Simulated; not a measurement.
**HfS2: density of states with PBE-PBEsol**

Crystal: HfS2.

```
Hf S
1.0
     3.63966    0.00000    0.00000
    -1.81983    3.15204    0.00000
     0.00000    0.00000    6.05556
Hf S
1 2
Cartesian
  0.0000 0.0000 0.0000
  0.0000 2.1014 1.4294
  1.8198 1.0507 4.6262
```

The cell is a database's computed one.

* Program: an electronic-structure code
* Task: density of states
* Functional: PBE-PBEsol
* Potentials or basis: all-electron LAPW, scalar-relativistic
* Cutoff: 299 eV (chosen from the basis error)
* Basis error allowed: 0.00025 eV/atom
* Occupations: fermi-dirac, width 0.1 eV
* Spin: collinear spin, program default start, total moment locked
* Fixed moment: 0 μB
* Search for lower states: off

```json
{
  "Largest force": "0.260 eV/Å",
  "Absolute moment": "0.00 μB per cell"
}
```

Forces in eV/Å, atoms in the order of the input:
```
Hf   0.000  0.000  0.000
S    0.000  0.000  0.260
S    0.000  0.000 -0.260
```

Wall time 20 s on 2 threads of Arm Neoverse V2 (shared host), peak memory 0.71 GiB.

Caveat: the total moment is fixed, so each spin has its own Fermi level. The run has no spin-orbit coupling, so splittings on Hf are missing.
